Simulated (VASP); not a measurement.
# NbB2 (P6/mmm) in VASP: elastic constants with r2SCAN

Aim: the elastic constants of NbB2 with r2SCAN.

Everything below comes from runs of VASP 6.6.1. Logs are shortened: lines on timing, memory, paths and dates and some standing lists are left out, and cuts for length are marked.

## (1) The structure

The structure is hexagonal, space group P6/mmm (No. 191). The conventional cell has a = 3.086 Å, b = 3.086 Å, c = 3.306 Å, α = 90.00°, β = 90.00°, γ = 120.00°. Nb (site symmetry 6/mmm) has 12 B at 2.43 Å as nearest neighbours. B (site symmetry -6m2) is surrounded by 3 B at 1.78 Å.

## (2) Elastic constants, r2SCAN

File POSCAR:

```
NbB2
1.0
    3.0860000000      0.0000000000      0.0000000000
   -1.5430000000      2.6725544000      0.0000000000
    0.0000000000      0.0000000000      3.3060000000
Nb B
1 2
Direct
    0.0000000000      0.0000000000      0.0000000000
    0.3333333300      0.6666666700      0.5000000000
    0.6666666700      0.3333333300      0.5000000000
```

File INCAR.step1:

```
  PREC = Accurate
  ENCUT = 600
  EDIFF = 1E-8
  ISMEAR = 0
  SIGMA = 0.1
  LREAL = F
  LASPH = T
  NELM = 80
  ALGO = Normal
  ISIF = 3
  LWAVE = F
  LCHARG = F
  METAGGA = R2SCAN
  LMIXTAU = T
  IBRION = 2
  NSW = 40
  EDIFFG = -0.002
```

File INCAR.step2:

```
  PREC = Accurate
  ENCUT = 600
  EDIFF = 1E-8
  ISMEAR = 0
  SIGMA = 0.1
  LREAL = F
  LASPH = T
  NELM = 80
  ALGO = Normal
  ISIF = 3
  LWAVE = F
  LCHARG = F
  METAGGA = R2SCAN
  LMIXTAU = T
  IBRION = 6
  NFREE = 2
  POTIM = 0.015
  NSW = 1
```

File KPOINTS:

```
regular mesh
0
Gamma
  11 11 9
```

Potentials or basis: VASP PAW PBE potentials, release 64 (Nb_sv, B).

On the command line:

```
$ cat potpaw_PBE.64/Nb_sv/POTCAR potpaw_PBE.64/B/POTCAR > POTCAR
$ cp INCAR.step1 INCAR
$ mpirun -np 1 vasp_std > vasp.out
$ cp CONTCAR POSCAR
$ cp INCAR.step2 INCAR
$ mpirun -np 1 vasp_std > vasp.out
```

OUTCAR:

```text
PREC = Accurate
   ENCUT = 600
   EDIFF = 1E-8
   ISMEAR = 0
   LREAL = F
   LASPH = T
   NELM = 80
   ISIF = 3
   METAGGA = R2SCAN
   IBRION = 6
   NFREE = 2
   POTIM = 0.015
   NSW = 1

 ion  position               nearest neighbor table
   1  0.000  0.000  0.000-   2 2.44   3 2.44   2 2.44   3 2.44   3 2.44   3 2.44   2 2.44   2 2.44
                             3 2.44   3 2.44   2 2.44   2 2.44
   2  0.333  0.667  0.500-   3 1.79   3 1.79   3 1.79   1 2.44   1 2.44   1 2.44   1 2.44   1 2.44
                             1 2.44
   3  0.667  0.333  0.500-   2 1.79   2 1.79   2 1.79   1 2.44   1 2.44   1 2.44   1 2.44   1 2.44
                             1 2.44

  LATTYP: Found a hexagonal cell.
 ALAT       =     3.0992212584
 C/A-ratio  =     1.0733853535

  Lattice vectors:

 A1 = (   3.0992212584,   0.0000000000,   0.0000000000)
 A2 = (  -1.5496106292,   2.6840043457,   0.0000000000)
 A3 = (   0.0000000000,   0.0000000000,   3.3266587060)

Analysis of symmetry for initial positions (statically):
=====================================================================
 Subroutine PRICEL returns:
 Original cell was already a primitive cell.

 Routine SETGRP: Setting up the symmetry group for a
 hexagonal supercell.

 Subroutine GETGRP returns: Found 24 space group operations
 (whereof 24 operations were pure point group operations)
 out of a pool of 24 trial point group operations.

The static configuration has the point symmetry D_6h.

Analysis of symmetry for dynamics (positions and initial velocities):
=====================================================================
 Subroutine PRICEL returns:
 Original cell was already a primitive cell.

 Routine SETGRP: Setting up the symmetry group for a
 hexagonal supercell.

 Subroutine GETGRP returns: Found 24 space group operations
 (whereof 24 operations were pure point group operations)
[... 729 lines left out ...]
  band No.  band energies     occupation
      1     -45.0062      2.00000
      2     -20.4995      2.00000
      3     -20.4190      2.00000
      4     -20.1506      2.00000
      5      -1.2716      2.00000
      6       5.8403      2.00000
      7       7.3509      2.00000
      8       7.8461      2.00000
      9       9.6036      2.00000
     10      11.8832      2.00000
     11      14.1712      0.00000
     12      14.8624      0.00000
     13      16.2027      0.00000

 [... further k-points ...]
[... 5 lines left out ...]
  --------------------------------------------------------------------------------------
  -------------------------------------------------------------------------------------
  Total        0.0040241      0.0040241      0.0052218      0.0000000      0.0000000      0.0000000
  in kB        0.2329864      0.2329864      0.3023329      0.0000000      0.0000000      0.0000000
  external PRESSURE =       0.2561019 kB  Pullay stress =       0.0000000 kB
[... 18 lines left out ...]
  FREE ENERGIE OF THE ION-ELECTRON SYSTEM (eV)
  ---------------------------------------------------
  free  energy   TOTEN  =       -41.8070705269 eV

  energy  without entropy=      -41.8022522521  energy(sigma->0) =      -41.80466139

 INTERNAL STRAIN TENSORS FROM STRAINED CELLS
 ============================================

 INTERNAL STRAIN TENSOR FOR ION    1 for displacements in x,y,z  (eV/Angst):
          X           Y           Z          XY          YZ          ZX
  --------------------------------------------------------------------------------
  x     0.00000    -0.00000     0.00000     0.00000    -0.00000     0.00000
  y    -0.00000     0.00000     0.00000    -0.00000     0.00000     0.00000
  z     0.00000     0.00000    -0.00000     0.00000     0.00000     0.00000

 INTERNAL STRAIN TENSORS FROM DISPLACED ATOMS
 ============================================

 INTERNAL STRAIN TENSOR FOR ION    1 for displacements in x,y,z  (eV/Angst):
          X           Y           Z          XY          YZ          ZX
  --------------------------------------------------------------------------------
  x     0.00000     0.00000     0.00000     0.00000     0.00000     0.00000
  y     0.00000     0.00000     0.00000     0.00000     0.00000     0.00000
  z     0.00000     0.00000     0.00000     0.00000     0.00000     0.00000

 INTERNAL STRAIN TENSOR FOR ION    3 for displacements in x,y,z  (eV/Angst):
          X           Y           Z          XY          YZ          ZX
  --------------------------------------------------------------------------------
  x     0.00000     0.00000     0.00000    -1.35965     0.00000     0.00000
  y    -1.35965     1.35965    -0.00000     0.00000     0.00000     0.00000
  z     0.00000     0.00000     0.00000     0.00000     0.00000     0.00000

 Eigenvectors and eigenvalues of the dynamical matrix
 ----------------------------------------------------

   1 f  =   24.100245 THz   151.426307 2PiTHz  803.897653 cm-1    99.670561 meV
             X         Y         Z           dx          dy          dz
      0.000000  0.000000  0.000000     0.000000    0.000000   -0.000000
     -0.000000  1.789336  1.663329     0.000000    0.707107   -0.000000
      1.549611  0.894668  1.663329    -0.000000   -0.707107   -0.000000
[... 43 lines left out ...]
   9 f/i=    0.002371 THz     0.014895 2PiTHz    0.079075 cm-1     0.009804 meV
             X         Y         Z           dx          dy          dz
      0.000000  0.000000  0.000000    -0.772090    0.463937    0.000000
     -0.000000  1.789336  1.663329    -0.263246    0.158181    0.000000
      1.549611  0.894668  1.663329    -0.263246    0.158181    0.000000

--------------------------------------------------------------------------------------------------------

 ELASTIC MODULI CONTR FROM IONIC RELAXATION (kBar)
 Direction    XX          YY          ZZ          XY          YZ          ZX
 --------------------------------------------------------------------------------
 XX          -8.3319      8.3319     -0.0000      0.0000      0.0000      0.0000
 YY           8.3319     -8.3319      0.0000     -0.0000     -0.0000      0.0000
 ZZ          -0.0000      0.0000     -0.0000      0.0000      0.0000      0.0000
 XY           0.0000     -0.0000      0.0000     -8.3319      0.0000      0.0000
 YZ           0.0000     -0.0000      0.0000      0.0000     -0.0000      0.0000
 ZX           0.0000      0.0000      0.0000      0.0000      0.0000      0.0000
 --------------------------------------------------------------------------------

 TOTAL ELASTIC MODULI (kBar)
 Direction    XX          YY          ZZ          XY          YZ          ZX
 --------------------------------------------------------------------------------
 XX        6222.3578   1134.8199   1898.2096      0.0000     -0.0000      0.0000
 YY        1134.8199   6222.3578   1898.2096     -0.0000      0.0000      0.0000
 ZZ        1898.2096   1898.2096   4486.1913      0.0000      0.0000      0.0000
 XY           0.0000     -0.0000      0.0000   2543.7690      0.0000      0.0000
 YZ          -0.0000     -0.0000      0.0000      0.0000   2204.8263      0.0000
 ZX           0.0000      0.0000      0.0000      0.0000      0.0000   2204.8251
 --------------------------------------------------------------------------------
```

OSZICAR.step1:

```text
N       E                     dE             d eps       ncg     rms          rms(c)
DAV:   1     0.152865595485E+03    0.15287E+03   -0.11337E+04  2080   0.166E+03
DAV:   2    -0.401511453033E+02   -0.19302E+03   -0.18769E+03  2415   0.539E+02
DAV:   3    -0.505574755646E+02   -0.10406E+02   -0.10142E+02  3250   0.995E+01
[... 117 lines left out ...]
DAV:   5    -0.418079584035E+02    0.80895E-06   -0.10351E-06  3733   0.110E-02    0.192E-03
DAV:   6    -0.418079593179E+02   -0.91435E-06   -0.28401E-07  3843   0.626E-03    0.115E-03
DAV:   7    -0.418079588632E+02    0.45471E-06   -0.20723E-07  3121   0.487E-03    0.273E-04
DAV:   8    -0.418079593208E+02   -0.45761E-06   -0.17775E-08  1571   0.197E-03    0.147E-04
DAV:   9    -0.418079593075E+02    0.13302E-07   -0.16917E-09  1050   0.722E-04    0.104E-04
DAV:  10    -0.418079593009E+02    0.65677E-08   -0.60789E-10  1055   0.399E-04
   8 F= -.41807959E+02 E0= -.41805534E+02  d E =-.115250E-05
```

Run time: 59 min. Hardware: 1 thread of Intel Xeon 6975P-C (Granite Rapids), shared host; peak memory 0.45 GiB.

What came out:

- Relaxed volume: 9.22 Å³/atom
- Relaxed cell: a = 3.099 Å, b = 3.099 Å, c = 3.327 Å, α = 90.00°, β = 90.00°, γ = 120.00°
- Space group after relaxing (to 0.05 Å): P6/mmm (No. 191)
- Voigt bulk modulus: 298 GPa
- Highest phonon frequency at Γ, LO-TO splitting left out: 804 cm⁻¹

Step by step:
```
step  energy change (eV)  largest force (eV/Å)  pressure (GPa)  volume (Å³)
   1              0.0000                0.0000            4.50        27.27
   2              0.0067                0.0000           -6.27        28.29
   3             -0.0056                0.0000           -0.02        27.67
   4             -0.0056                0.0000            0.07        27.66
   5             -0.0056                0.0000            0.07        27.67
   6             -0.0056                0.0000            0.07        27.67
   7             -0.0056                0.0000           -0.10        27.68
   8             -0.0056                0.0000            0.01        27.67
```

Final structure:
```xyz
3
Lattice="3.0992 0.0000 0.0000 -1.5496 2.6840 0.0000 0.0000 0.0000 3.3267" Properties=species:S:1:pos:R:3 pbc="T T T"
Nb    0.0000    0.0000    0.0000
B     0.0000    1.7893    1.6633
B     1.5496    0.8947    1.6633
```

Phonon frequencies in cm⁻¹ (negative: imaginary):
```
              q point                    frequencies
(0.000, 0.000, 0.000)  0 0 0 424 424 483 566 804 804
```

Elastic tensor in Voigt notation (GPa, in the Cartesian axes of the cell as first typed):
```
622 113 190   0   0   0
113 622 190   0   0   0
190 190 449   0   0   0
  0   0   0 220   0   0
  0   0   0   0 220   0
  0   0   0   0   0 254
```

Clamped-ion elastic tensor (GPa):
```
623 113 190   0   0   0
113 623 190   0   0   0
190 190 449   0   0   0
  0   0   0 220   0   0
  0   0   0   0 220   0
  0   0   0   0   0 255
```

Caveat: the PAW data sets were made with another functional, which shifts forces and pressure a little.
